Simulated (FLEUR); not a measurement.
# ScAs (Fm-3m) in FLEUR: single point with PW91

Aim: the single point of ScAs with PW91.

All numbers are computed with FLEUR MaX-R8.1 (later development tree); they aren't measurements. Logs are shortened: lines on timing, memory, paths and dates and some standing lists are left out, and cuts for length are marked.

### 1 Starting point

The structure is cubic, space group Fm-3m (No. 225). Conventional cell: a = 5.464 Å, b = 5.464 Å, c = 5.464 Å, α = 90.00°, β = 90.00°, γ = 90.00°. Around As (site symmetry m-3m) lie 6 Sc at 2.73 Å. Sc (site symmetry m-3m) is surrounded by 6 As at 2.73 Å.

### 2 Single point, PW91, collinear spin, ferromagnetic start

Input file inp.xml:

```xml
<?xml version="1.0" encoding="UTF-8" standalone="no"?>
<fleurInput fleurInputVersion="0.39">
   <comment>
      ScAs                                                                                                
   </comment>
   <calculationSetup>
      <cutoffs Kmax="3.8" Gmax="11.8" GmaxXC="11.8" numbands="0"/>
      <scfLoop itmax="80" minDistance="0.00001" maxIterBroyd="15" imix="Anderson" alpha="0.02" precondParam="0.0" spinf="2.0" sdNocoIR="T"/>
      <coreElectrons ctail="T" frcor="F" kcrel="0" coretail_lmax="0"/>
      <xcFunctional name="pw91" relativisticCorrections="F"/>
      <magnetism jspins="2"/>
      <soc l_soc="F" theta="0.0" phi="0.0" spav="F"/>
      <expertModes spex="0" secvar="F"/>
      <geometryOptimization l_f="F" forcealpha="1.0" forcemix="BFGS" epsdisp="0.00001" epsforce="0.00001"/>
      <ldaU l_linMix="F" mixParam="0.05" spinf="1.0"/>
   </calculationSetup>
   <cell>
      <bzIntegration valenceElectrons="32.0" mode="gauss" fermiSmearingEnergy="0.00183747">
         <kPointListSelection listName="default-1"/>
         <!-- k-points included here -->
         <xi:include xmlns:xi="http://www.w3.org/2001/XInclude" href="kpts.xml"> </xi:include>
      </bzIntegration>
      <!-- symmetry operations included here -->
      <xi:include xmlns:xi="http://www.w3.org/2001/XInclude" href="sym.xml"> </xi:include>
      <bulkLattice scale="1.0">
         <bravaisMatrix>
            <row-1>    0.0000000000000000     5.1627317724072004     5.1627317724072004</row-1>
            <row-2>    5.1627317724072004     0.0000000000000000     5.1627317724072004</row-2>
            <row-3>    5.1627317724072004     5.1627317724072004     0.0000000000000000</row-3>
         </bravaisMatrix>
      </bulkLattice>
   </cell>
   <atomSpecies>
      <species name="Arsenic (A.500" element="As" atomicNumber="33">
         <mtSphere radius="2.39" gridPoints="791" logIncrement="0.016"/>
         <atomicCutoffs lmax="10" lnonsphr="8"/>
         <electronConfig flipSpins="F">
            <coreConfig>(1s1/2) (2s1/2) (2p1/2) (2p3/2) (3s1/2)</coreConfig>
            <valenceConfig>(3p1/2) (3p3/2) (4s1/2) (3d3/2) (3d5/2) (4p1/2) (4p3/2)</valenceConfig>
            <stateOccupation state="(4p1/2)" spinUp="0.5" spinDown="0.5"/>
            <stateOccupation state="(4p3/2)" spinUp="1.25" spinDown="0.75"/>
         </electronConfig>
         <energyParameters s="4" p="4" d="3" f="4"/>
         <lo type="SCLO" l="1" n="3" eDeriv="0"/>
         <lo type="SCLO" l="1" n="3" eDeriv="1"/>
         <lo type="HELO" l="2" n="4" eDeriv="0"/>
         <lo type="HELO" l="2" n="4" eDeriv="1"/>
         <lo type="SCLO" l="0" n="4" eDeriv="2"/>
         <lo type="SCLO" l="3" n="4" eDeriv="2"/>
      </species>
      <species name="Scandium (Sc)" element="Sc" atomicNumber="21">
         <mtSphere radius="2.39" gridPoints="791" logIncrement="0.015"/>
         <atomicCutoffs lmax="10" lnonsphr="8"/>
         <electronConfig flipSpins="F">
            <coreConfig>(1s1/2) (2s1/2) (2p1/2) (2p3/2)</coreConfig>
            <valenceConfig>(3s1/2) (3p1/2) (3p3/2) (4s1/2) (3d3/2) (3d5/2)</valenceConfig>
            <stateOccupation state="(3d3/2)" spinUp="0.200000" spinDown="0.200000"/>
            <stateOccupation state="(3d5/2)" spinUp="0.300000" spinDown="0.300000"/>
         </electronConfig>
         <energyParameters s="4" p="4" d="3" f="4"/>
         <lo type="SCLO" l="0" n="3" eDeriv="0"/>
         <lo type="SCLO" l="1" n="3" eDeriv="0"/>
         <lo type="SCLO" l="1" n="3" eDeriv="1"/>
         <lo type="SCLO" l="2" n="3" eDeriv="2"/>
         <lo type="SCLO" l="3" n="4" eDeriv="2"/>
      </species>
   </atomSpecies>
   <atomGroups>
      <atomGroup species="Arsenic (A.500">
         <relPos label="                   1">1.000/2.000 1.000/2.000 1.000/2.000</relPos>
         <force calculate="T" relaxXYZ="TTT"/>
      </atomGroup>
      <atomGroup species="Scandium (Sc)">
         <relPos label="                   2">.0000000000 .0000000000 .0000000000</relPos>
         <force calculate="T" relaxXYZ="TTT"/>
      </atomGroup>
   </atomGroups>
   <output dos="F" band="F" slice="F">
      <checks vchk="F" cdinf="F"/>
      <bandDOS minEnergy="-.5*Htr" maxEnergy="0.5*Htr" sigma="0.015" storeEVData="T"/>
      <vacuumDOS vacdos="F" integ="F" star="F" nstars="0" locx1="0.0" locy1="0.0" locx2="0.0" locy2="0.0" nstm="0" tworkf="0.0"/>
      <unfoldingBand unfoldBand="F" supercellX="1" supercellY="1" supercellZ="1"/>
      <plotting iplot="0" polar="F">
         <plot TwoD="T" vec1="  1.0  0.0  0.0" vec2="  0.0  1.0  0.0" vec3="  0.0  0.0  1.0" zero="  0.0  0.0  0.0" file="plot"/>
      </plotting>
      <chargeDensitySlicing numkpt="0" minEigenval="0.0" maxEigenval="0.0" nnne="0" pallst="F"/>
      <specialOutput eonly="F"/>
      <moessbauerParams electricFieldGradient="T" isomerShift="T" coreHyperfine="T" valenceHyperfine="T"/>
      <magneticCircularDichroism mcd="F" energyLo="-10.0" energyUp="0.0"/>
   </output>
  <!-- We include the file relax.xml here to enable relaxations (see documentation) -->
  <xi:include xmlns:xi="http://www.w3.org/2001/XInclude" href="relax.xml"> <xi:fallback/> </xi:include>
</fleurInput>
```

Input file crystal.txt:

```
ScAs
&input cartesian=F /
0.0000000000  2.7320000000  2.7320000000
2.7320000000  0.0000000000  2.7320000000
2.7320000000  2.7320000000  0.0000000000
1.8897261246
1.0 1.0 1.0

2
33 0.5000000000  0.5000000000  0.5000000000 : 0.500
21 0.0000000000  0.0000000000  0.0000000000

&kpt div1=8 div2=8 div3=8 gamma=T /
```

Potentials or basis: all-electron, FLAPW.

Launch:

```sh
$ inpgen -f crystal.txt -profile fastHighL
$ # inp.xml edited to the form shown
$ fleur_MPI
```

What it wrote:

```text
Welcome to FLEUR        (www.flapw.de)
      MaX-Release 8.1          (www.max-centre.eu)

 ========== k-point set info ==========
 Selected k-point list: default-1
 k-point list type: mesh
 8 x 8 x 8
 Number of k points: 29

 ------------Calculation Setup---------------------------
 Number of MPI-tasks      :            1
 Number of PE/node        :            1
 Number of OMP-threads    :            1
 Most efficient MPI parallelization for:
           1          29
 Additional eigenvalue parallelization possible
 Number of basis functions:          350
 Approximate size of matrices (H+S) per k-point:         0.002 GB
 --------------------------------------------------------
 Iteration:     1   Distance:       6.47820596 me/bohr^3
 Iteration:     2   Distance:       6.20612227 me/bohr^3
 Iteration:     3   Distance:       3.47366412 me/bohr^3
 Iteration:     4   Distance:       3.79147466 me/bohr^3
 Iteration:     5   Distance:       1.76409703 me/bohr^3
 Iteration:     6   Distance:       1.60162797 me/bohr^3
 Iteration:     7   Distance:       0.23004066 me/bohr^3
 Iteration:     8   Distance:       0.19196443 me/bohr^3
 Iteration:     9   Distance:       0.11005993 me/bohr^3
 Iteration:    10   Distance:       0.10925700 me/bohr^3
 Iteration:    11   Distance:       0.01616309 me/bohr^3
 Iteration:    12   Distance:       0.01419853 me/bohr^3
 Iteration:    13   Distance:       0.00288232 me/bohr^3
 Iteration:    14   Distance:       0.00179088 me/bohr^3
 Iteration:    15   Distance:       0.00086647 me/bohr^3
 Iteration:    16   Distance:       0.00082315 me/bohr^3
 Iteration:    17   Distance:       0.00036355 me/bohr^3
 Iteration:    18   Distance:       0.00013763 me/bohr^3
 Iteration:    19   Distance:       0.00004709 me/bohr^3
 Iteration:    20   Distance:       0.00004526 me/bohr^3
 Iteration:    21   Distance:       0.00001539 me/bohr^3
 Iteration:    22   Distance:       0.00000187 me/bohr^3

 ********************************************************************
 Run finished successfully
 Stop message:
   all done
 ********************************************************************
```

It took 50 s on 1 thread of Arm Neoverse V2, shared host; peak memory 0.1 GiB.

Results:

```yaml
Free_energy: -82345.8335 eV
Net_moment: 0.00 μB per cell
Valence_electrons_inside_the_program's_atomic_spheres: As 19.65; Sc 9.11 (radii As 2.39, Sc 2.39 bohr)
```

Core levels (eV from the Fermi level):
```
atom                                                                     levels
1 As  1s1/2 -11712.1, 2s1/2 -1480.4, 2p1/2 -1322.2, 2p3/2 -1285.7, 3s1/2 -184.1
2 Sc                    1s1/2 -4392.4, 2s1/2 -468.9, 2p1/2 -386.1, 2p3/2 -381.4
```
